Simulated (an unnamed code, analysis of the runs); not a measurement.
# 4,4'-bipyridine, between Au (111) faces with adatoms: one junction on several settings, part 2 of 5

Aim: how far do functional, k-mesh, electrode thickness and cutoff move the conductance, and what does each cost?

The experiment to be reproduced. Break junctions of 4,4'-bipyridine on gold show two conductance states, at 1.6 × 10⁻⁴ and 6 × 10⁻⁴ G0 (Quek et al., Nat. Nanotechnol. (2009), arXiv:0901.1139).

unnamed code; DFT PBE, plane waves, PAW; relaxation of a junction, electrodes held but for their tips (the session's first sound run).

So far. Step 2 (Relaxation of the scattering region, 67 atoms): The largest force component on a free atom ends at 0.046 eV/Å, under the limit of 0.05. The apex atoms end 11.59 Å apart, and their nearest bridge atoms lie at 2.21 Å (Au–N) and 2.21 Å (Au–N).

**3. Transmission between the leads, setting PBE, 4x4, 420 eV, cutoff 420 eV**

This step: DFT PBE, plane waves, PAW; transmission of a junction between electrodes (unnamed code).

The cell is now read as a scatterer between two semi-infinite leads, named by two sites one period apart. The scattering states in its self-consistent potential are matched to the leads' states at each energy. A mesh across the current samples the surface zone of the faces.

input.yaml reads:

```yaml
crystal:
  lattice:
    - [8.8246926292, 0.0, 0.0]
    - [4.4123463146, 7.6424079975, 0.0]
    - [0.0, 0.0, 25.612271734]
  atoms:
    - { symbol: Au, position: [0.8333333335, 0.833333333, 0.0] }
    - { symbol: Au, position: [0.833333333, 0.166666667, 0.0] }
    - { symbol: Au, position: [0.833333333, 0.5, 0.0] }
    - { symbol: Au, position: [0.166666667, 0.833333333, 0.0] }
    - { symbol: Au, position: [0.1666666665, 0.166666667, 0.0] }
    - { symbol: Au, position: [0.166666667, 0.5, 0.0] }
    - { symbol: Au, position: [0.5, 0.833333333, 0.0] }
    - { symbol: Au, position: [0.5, 0.166666667, 0.0] }
    - { symbol: Au, position: [0.5, 0.5, 0.0] }
    - { symbol: Au, position: [0.9444444445, 0.944444444, 0.093774467] }
    - { symbol: Au, position: [0.944444444, 0.277777778, 0.093774467] }
    - { symbol: Au, position: [0.9444444445, 0.611111111, 0.093774467] }
    - { symbol: Au, position: [0.277777778, 0.944444444, 0.093774467] }
    - { symbol: Au, position: [0.277777778, 0.277777778, 0.093774467] }
    - { symbol: Au, position: [0.277777778, 0.611111111, 0.093774467] }
    - { symbol: Au, position: [0.6111111115, 0.944444444, 0.093774467] }
    - { symbol: Au, position: [0.611111111, 0.277777778, 0.093774467] }
    - { symbol: Au, position: [0.611111111, 0.611111111, 0.093774467] }
    - { symbol: Au, position: [0.0555555555, 0.055555556, 0.187548933] }
    - { symbol: Au, position: [0.0555555555, 0.388888889, 0.187548933] }
    - { symbol: Au, position: [0.055555556, 0.722222222, 0.187548933] }
    - { symbol: Au, position: [0.3888888885, 0.055555556, 0.187548933] }
    - { symbol: Au, position: [0.388888889, 0.388888889, 0.187548933] }
    - { symbol: Au, position: [0.388888889, 0.722222222, 0.187548933] }
    - { symbol: Au, position: [0.722222222, 0.055555556, 0.187548933] }
    - { symbol: Au, position: [0.722222222, 0.388888889, 0.187548933] }
    - { symbol: Au, position: [0.722222222, 0.722222222, 0.187548933] }
    - { symbol: Au, position: [0.4971889829, 0.5027151436, 0.2737978663] }
    - { symbol: "N", position: [0.4987887798, 0.5008205918, 0.3601439745] }
    - { symbol: C, position: [0.3531694015, 0.5392666256, 0.3877788238] }
    - { symbol: C, position: [0.3486598909, 0.5394529719, 0.4419430425] }
    - { symbol: C, position: [0.4993872318, 0.5001903273, 0.4712829055] }
    - { symbol: C, position: [0.6497924886, 0.4613064621, 0.4418244397] }
    - { symbol: C, position: [0.644699956, 0.4620848924, 0.3876556364] }
    - { symbol: C, position: [0.4995775592, 0.4998096727, 0.5287170945] }
    - { symbol: C, position: [0.6110989507, 0.5386935379, 0.5581755603] }
    - { symbol: C, position: [0.6067848484, 0.5379151076, 0.6123443636] }
    - { symbol: "N", position: [0.4996093715, 0.4991794082, 0.6398560255] }
    - { symbol: C, position: [0.3924360271, 0.4607333744, 0.6122211762] }
    - { symbol: C, position: [0.3881128629, 0.4605470281, 0.5580569575] }
    - { symbol: H, position: [0.236725945, 0.5716698626, 0.3648644032] }
    - { symbol: H, position: [0.2254042817, 0.5751108539, 0.4612885711] }
    - { symbol: H, position: [0.7732604988, 0.4254127977, 0.4610712134] }
    - { symbol: H, position: [0.7608876275, 0.4299270208, 0.3646392948] }
    - { symbol: H, position: [0.6986732965, 0.5745872023, 0.5389287866] }
    - { symbol: H, position: [0.6908146483, 0.5700729792, 0.6353607052] }
    - { symbol: H, position: [0.3083958076, 0.4283301374, 0.6351355968] }
    - { symbol: H, position: [0.3005151357, 0.4248891461, 0.5387114289] }
    - { symbol: Au, position: [0.4999041264, 0.4972848564, 0.7262021337] }
    - { symbol: Au, position: [0.277777778, 0.277777778, 0.812451067] }
    - { symbol: Au, position: [0.277777778, 0.611111111, 0.812451067] }
    - { symbol: Au, position: [0.277777778, 0.944444444, 0.812451067] }
    - { symbol: Au, position: [0.611111111, 0.277777778, 0.812451067] }
    - { symbol: Au, position: [0.611111111, 0.611111111, 0.812451067] }
    - { symbol: Au, position: [0.6111111115, 0.944444444, 0.812451067] }
    - { symbol: Au, position: [0.944444444, 0.277777778, 0.812451067] }
    - { symbol: Au, position: [0.9444444445, 0.611111111, 0.812451067] }
    - { symbol: Au, position: [0.9444444445, 0.944444444, 0.812451067] }
    - { symbol: Au, position: [0.388888889, 0.388888889, 0.906225533] }
    - { symbol: Au, position: [0.388888889, 0.722222222, 0.906225533] }
    - { symbol: Au, position: [0.3888888885, 0.055555556, 0.906225533] }
    - { symbol: Au, position: [0.722222222, 0.388888889, 0.906225533] }
    - { symbol: Au, position: [0.722222222, 0.722222222, 0.906225533] }
    - { symbol: Au, position: [0.722222222, 0.055555556, 0.906225533] }
    - { symbol: Au, position: [0.0555555555, 0.388888889, 0.906225533] }
    - { symbol: Au, position: [0.055555556, 0.722222222, 0.906225533] }
    - { symbol: Au, position: [0.0555555555, 0.055555556, 0.906225533] }
kpoints:
  mp_grid: { grid: [4, 4, 1] }
scf:
  occupations: { method: fermi_dirac, width: 0.1 }
hamiltonian:
  xc: pbe
output:
  transmission:
    leads: [[58, 8]]
    e_range: [-0.42, 0.42]
    de: 0.035
    kmesh: [4, 4]
  write_potential: true
  write_density: true
  volumetric_format: npy
```

Launch:

```sh
dft run input.yaml --threads 16 --pin off --max-ram 61440MiB --backend cuda --events-out ev --progress --plain --runs-dir out --max-vram 78GiB
```

Numbers of over 12 decimals in the logs are rounded to 6 here.

The log of the run:

```text
[...]
Crystal: 67 atoms, lattice volume = 1727.340 Å³
Basis set: ecut = 420 eV, 33715 PW (Γ)
Bands: 571, of which v1, the nominal top of the filled ones, is band 476 counted from 1 (475 counted from 0)
Symmetry: 2 space group operations
[...]
k-points: 7 of 16 (time reversal used)
[...]
SCF iter   1: F=—  HF=-621416.741627 eV  |F-HF|=—  |Δ(HF+E_count)|=         —  Δρ=3.97e-3  dr2=2.82e0  ethr=1.77e-3  ⟨swp⟩=6.0  Hψ=14900  notcnv=0  defer=193
[...]
SCF iter   6: F=—  HF=-621416.207402 eV  |F-HF|=—  |Δ(HF+E_count)|=   2.24e-2  Δρ=3.30e-4  dr2=4.33e-3  ethr=1.28e-5  ⟨swp⟩=1.6  Hψ=4610  notcnv=0  defer=418
[...]
SCF iter  10: F=—  HF=-621416.221500 eV  |F-HF|=—  |Δ(HF+E_count)|=   1.43e-6  Δρ=6.46e-6  dr2=2.10e-6  ethr=1.99e-9  ⟨swp⟩=2.0  Hψ=5645  notcnv=0  defer=418
[...]
SCF iter  12: F=-621416.221500 eV  HF=-621416.221500 eV  |F-HF|=1.63e-9  |Δ(HF+E_count)|=   1.61e-8  Δρ=5.36e-7  dr2=6.18e-9  ethr=1.05e-11  ⟨swp⟩=11.6  Hψ=13589  notcnv=0
SCF 1 converged in 12 iterations: F = -621416.221500 eV  dr2 = 6.18e-9
[...]
transmission: 38 of 380 steps passed
transmission: 83 of 380 steps passed
[...]
transmission: 346 of 380 steps passed
[...]
SCF converged after 12 iterations
[...]
--- Transmission ---
  basis      : 595 plane waves across, 38 finite elements along
  points     : 10, standing for a mesh of 4 x 4
  on the GPU : 10 of these points
  filling    : by the input's occupations and mesh, since the crystals that have channels conduct as metals do. If one of these is a semiconductor, that mesh has misplaced its level
  energies   : 25 from -0.420000 to 0.420000 eV about the Fermi level, 0.035000 eV apart; the leads are filled to 0.000000 eV, and channels, transmission and decay are at 0.000000 eV
  crystal 0  : Au9, at the sites [58, 8], period 2.4018 Å, over 12.01 Å; its Hamiltonian steps by up to 36.6 meV: too much for a lead, lay more layers or, if its atoms are ordered, name the step of that order
    offset         : up to 0.0000 Å between an atom of the period and one for which it stands
    filled         : 49.4 meV under the level at which it is neutral
    channels       : 7.437500e0 a spin
    conductance    : 8.7833e14 S/m² at 300 K; may be off by some 0.0 % by where its bands' edges are placed, 11.7 % from the k-mesh, 0.0 % from the distance to neutral
  junction   : crystal 0 to crystal 0, 0.50 to 23.71 Å
    transmission   : 1.232449e-2 a spin
    conductance    : 1.9664e12 S/m² at 300 K (1.8691e12 on every other point, 1.9518e12 on every other energy)
    error estimate : 0.7 % from the energy spacing and 11.4 % from band edges of the leads and from resonances (wavevectors taken as independent; lower de), 10.6 % from the k-mesh, 107.4 % from the steps of its leads' Hamiltonians or their offsets (lay more layers), 114.7 % from the distance to neutral
    resistance     : 5.0741e-1 Ω µm² beyond half of each lead's own
```

It took 2.4 min on 1 × NVIDIA GB200 with 16 threads of Arm Neoverse V2, shared host; peak memory 10 GiB; 20 min of CPU time.

The column dr2 measures how far the density is from self-consistency, as an energy; F and HF (Harris–Foulkes) agree once it is small.

This step gave:

```
energy at zero smearing                                      : -621415.9258 eV
transmission at the energy nearest the Fermi level, one spin : 0.01232
step of the lead's Hamiltonian                               : 36.6 meV
conductance of the junction                                  : 0.01712 G₀
conductance of the bulk lead, a 3×3 cell, mean over the mesh : 7.645 G₀
channels of the bulk lead, one spin, mean over the mesh      : 7.438
```

The transmission, one spin by energy, zero at the Fermi level:

energy (eV), log10 transmission, one spin and a bar from the least value:
```
   -0.420       -2.8 
   -0.385       -2.8 
   -0.350       -2.8 #
   -0.315       -2.7 #
   -0.280       -2.7 ##
   -0.245       -2.6 ###
   -0.210       -2.5 ####
   -0.175       -2.4 ####
   -0.140       -2.3 #####
   -0.105       -2.2 ######
   -0.070       -2.1 ########
   -0.035       -2.0 #########
    0.000       -1.9 ##########
    0.035       -1.7 ############
    0.070       -1.5 ##############
    0.105       -1.2 #################
    0.140       -0.9 #####################
    0.175       -0.4 ###########################
    0.210        0.0 ##############################
    0.245       -0.5 #########################
    0.280       -1.0 ####################
    0.315       -1.3 #################
    0.350       -1.5 ##############
    0.385       -1.7 #############
    0.420       -1.8 ###########
```

Open channels of the lead, one spin against energy, zero at the Fermi level:

energy (eV), open channels of the lead, one spin and a bar from the least value:
```
   -0.420       5.81 
   -0.385       6.56 ############
   -0.350       6.56 ############
   -0.315       6.44 ##########
   -0.280       6.56 ############
   -0.245       7.69 ##############################
   -0.210       7.69 ##############################
   -0.175       7.69 ##############################
   -0.140       7.69 ##############################
   -0.105       7.69 ##############################
   -0.070       7.69 ##############################
   -0.035       7.69 ##############################
    0.000       7.44 ##########################
    0.035       7.44 ##########################
    0.070       7.69 ##############################
    0.105       7.69 ##############################
    0.140       7.69 ##############################
    0.175       7.69 ##############################
    0.210       7.69 ##############################
    0.245       7.69 ##############################
    0.280       7.31 ########################
    0.315       7.31 ########################
    0.350       7.06 ####################
    0.385       7.31 ########################
    0.420       7.31 ########################
```

The planar mean of the electrostatic potential energy, less the Fermi level by z:

z (Å), planar mean of the electrostatic potential energy, less the Fermi level (eV) and a bar from the least value:
```
      0.0      -16.2 
      0.5      -10.5 #########
      1.0        0.1 ########################
      1.5       -1.4 ######################
      2.0      -12.6 #####
      2.5      -15.9 
      3.0       -8.3 ############
      3.5        0.6 #########################
      4.0       -3.0 ####################
      4.5      -13.9 ###
      5.0      -15.1 ##
      5.5       -5.2 ################
      6.0        2.5 ############################
      6.5        2.9 #############################
      7.0        2.4 ############################
      7.5        2.8 #############################
      8.0        3.7 ##############################
      8.5        3.6 ##############################
      9.0        2.1 ###########################
      9.5        0.7 #########################
     10.0        0.7 #########################
     10.5        2.2 ############################
     11.0        1.2 ##########################
     11.5        0.2 #########################
     12.0        0.8 #########################
     12.5        2.0 ###########################
     13.0        2.2 ############################
     13.5        1.1 ##########################
     14.0        0.2 #########################
     14.5        0.9 ##########################
     15.0        2.2 ############################
     15.5        0.9 ##########################
     16.0        0.6 #########################
     16.5        1.7 ###########################
     17.0        3.4 #############################
     17.5        3.8 ##############################
     18.0        3.1 #############################
     18.5        2.4 ############################
     19.0        2.7 ############################
     19.5        3.0 #############################
     20.0       -2.7 ####################
     20.5      -13.8 ####
     21.0      -15.1 ##
     21.5       -5.7 ################
     22.0        0.9 ##########################
     22.5       -5.4 ################
     23.0      -15.2 ##
     23.5      -14.2 ###
     24.0       -3.5 ###################
     24.5        0.7 #########################
     25.0       -7.8 #############
```

By hand: the program gives 1.9664 × 10^12 S/m² over the cell's cross-section of 67.44 Å² = 6.744 × 10^-19 m², so one cell conducts 1.326 × 10^-6 S. Divided by G0 = 2e²/h = 7.748 × 10^-5 S this is 0.0171 G0, a resistance of 754 kΩ.

The conductance is 0.0171 G₀; the transmission at the nearest energy alone would give 0.0123 G₀, so T(E) varies within the thermal window. The value hangs on where a semilocal functional puts the molecule's levels, which is known only roughly. The lead's Hamiltonian steps by 36.6 meV, which the program calls too much for a lead. The largest term of the program's error estimate is 115 %, from the distance to neutral.

**4. Landauer integrals, 67 atoms**

This step: Landauer integrals over the computed T(E), interpolated linearly between its energies (analysis of the runs above).

Conductance and thermopower are moments of T(E) over the thermal window.

Numbers from this step:

```
conductance at 300 K, interpolated from T(E) : 0.01713 G₀
thermopower at 300 K                         : -127.8 μV/K
Lorenz number over L0                        : 1.875
```

By hand, Mott's formula: S = −(π²k²T/3e) d ln T/dE, and π²k²T/3e = 7.33 μV/K × eV at 300 K. The computed T is 0.00737 at -0.070 eV and 0.0309 at +0.070 eV, so d ln T/dE ≈ 10.2 per eV and S ≈ -75.0 μV/K, against -128 from the integrals. The two differ since ln T is not straight over the thermal window.

The thermopower is -128 μV/K. The Lorenz ratio is 1.88, where the Wiedemann-Franz law gives 1. These values rest on a semilocal level alignment and on the mesh across the current.

**5. Transmission between the leads, 67 atoms**

This step: DFT LDA, plane waves, PAW; transmission of a junction between electrodes (unnamed code).

The relaxed atoms are kept and the functional changes, to see how far the levels shift against the Fermi level.

Edit input.yaml of step 3 so:

```diff
@@ -78,3 +78,3 @@
 hamiltonian:
-  xc: pbe
+  xc: lda
 output:
```

The log of the run:

```text
[...]
Crystal: 67 atoms, lattice volume = 1727.340 Å³
Basis set: ecut = 420 eV, 33715 PW (Γ)
Bands: 571, of which v1, the nominal top of the filled ones, is band 476 counted from 1 (475 counted from 0)
Symmetry: 2 space group operations
[...]
k-points: 7 of 16 (time reversal used)
[...]
SCF converged after 11 iterations
[...]
--- Transmission ---
  basis      : 595 plane waves across, 38 finite elements along
  points     : 10, standing for a mesh of 4 x 4
  on the GPU : 10 of these points
[...]
filled         : 48.2 meV under the level at which it is neutral
    channels       : 7.437500e0 a spin
[...]
junction   : crystal 0 to crystal 0, 0.50 to 23.71 Å
    transmission   : 1.190670e-2 a spin
[...]
resistance     : 5.4324e-1 Ω µm² beyond half of each lead's own
```

The job ended after 2.6 min (1 × NVIDIA GB200 with 16 threads; peak memory 11 GiB).

Table of transmission, one spin by energy, zero at the Fermi level:

energy (eV), log10 transmission, one spin and a bar from the least value:
```
   -0.420       -2.8 
   -0.385       -2.8 
   -0.350       -2.7 #
   -0.315       -2.7 #
   -0.280       -2.6 ##
   -0.245       -2.6 ###
   -0.210       -2.5 ####
   -0.175       -2.4 ####
   -0.140       -2.3 #####
   -0.105       -2.2 ######
   -0.070       -2.1 #######
   -0.035       -2.0 #########
    0.000       -1.9 ##########
    0.035       -1.8 ############
    0.070       -1.5 ##############
    0.105       -1.3 ################
    0.140       -1.0 ####################
    0.175       -0.6 #########################
    0.210       -0.1 ##############################
    0.245       -0.3 ############################
    0.280       -0.8 ######################
    0.315       -1.1 ###################
    0.350       -1.4 ################
    0.385       -1.6 ##############
    0.420       -1.7 ############
```

The conductance is 0.0160 G₀; the transmission at the nearest energy alone would give 0.0119 G₀, so T(E) varies within the thermal window. The conductance lies -6.6 % from that of the first transmission run. The lead's Hamiltonian steps by 33.6 meV, which the program calls too much for a lead. The largest term of the program's error estimate is 96 %, from the distance to neutral.

Between step 3 and this run (LDA) the value for the conductance of the junction moves from 0.0171 G₀ to 0.0160 G₀ (-7 %).

**6. Conductance and thermopower from T(E), 67 atoms**

This step: Landauer integrals over the computed T(E), interpolated linearly between its energies (analysis of the runs above).

The thermopower is -114 μV/K. The Lorenz ratio is 1.81, where the Wiedemann-Franz law gives 1. These values rest on a semilocal level alignment and on the mesh across the current.

**7. Transmission between the leads, 67 atoms (run 2)**

This step: DFT RPBE, plane waves, PAW; transmission of a junction between electrodes (unnamed code).

The relaxed atoms are kept and the functional changes, to see how far the levels shift against the Fermi level.

Edit input.yaml of step 5 so:

```diff
@@ -78,3 +78,3 @@
 hamiltonian:
-  xc: lda
+  xc: rpbe
 output:
```

The log of the run:

```text
[...]
Crystal: 67 atoms, lattice volume = 1727.340 Å³
Basis set: ecut = 420 eV, 33715 PW (Γ)
Bands: 571, of which v1, the nominal top of the filled ones, is band 476 counted from 1 (475 counted from 0)
Symmetry: 2 space group operations
[...]
k-points: 7 of 16 (time reversal used)
[...]
SCF converged after 12 iterations
[...]
--- Transmission ---
  basis      : 595 plane waves across, 38 finite elements along
  points     : 10, standing for a mesh of 4 x 4
  on the GPU : 10 of these points
[...]
filled         : 49.8 meV under the level at which it is neutral
    channels       : 7.687500e0 a spin
[...]
junction   : crystal 0 to crystal 0, 0.50 to 23.71 Å
    transmission   : 1.301912e-2 a spin
[...]
resistance     : 4.8935e-1 Ω µm² beyond half of each lead's own
```

Elapsed: 2.6 min, on 1 × NVIDIA GB200 with 16 threads; peak memory 9.5 GiB.

The transmission, one spin by energy, zero at the Fermi level:

energy (eV), log10 transmission, one spin and a bar from the least value:
```
   -0.420       -2.9 
   -0.385       -2.8 
   -0.350       -2.8 #
   -0.315       -2.8 #
   -0.280       -2.7 ##
   -0.245       -2.6 ###
   -0.210       -2.5 ####
   -0.175       -2.4 #####
   -0.140       -2.4 #####
   -0.105       -2.3 #######
   -0.070       -2.1 ########
   -0.035       -2.0 #########
    0.000       -1.9 ###########
    0.035       -1.7 ############
    0.070       -1.5 ###############
    0.105       -1.2 ##################
    0.140       -0.8 #######################
    0.175       -0.2 #############################
    0.210       -0.1 ##############################
    0.245       -0.7 ########################
    0.280       -1.1 ####################
    0.315       -1.4 ################
    0.350       -1.6 ##############
    0.385       -1.7 ############
    0.420       -1.9 ###########
```

The conductance is 0.0177 G₀; the transmission at the nearest energy alone would give 0.0130 G₀, so T(E) varies within the thermal window. The conductance lies +3.7 % from that of the first transmission run. The lead's Hamiltonian steps by 38.3 meV, which the program calls too much for a lead. The largest term of the program's error estimate is 139 %, from band edges of the leads and from resonances.

For the conductance of the junction, step 3 gave 0.0171 G₀; this run, with RPBE, gives 0.0177 G₀ (+4 %).

(Part 2 of 5 ends here.)

[Logs are printed without paths, hosts, clocks, repeated set-up lines and the standing remarks that a program may print on its own settings, such as how far it seeks lower states.]

[Hosts, paths, dates, database ids (printed as entryN), source tags and the programs' standing remarks are cut or masked in the printed files.]
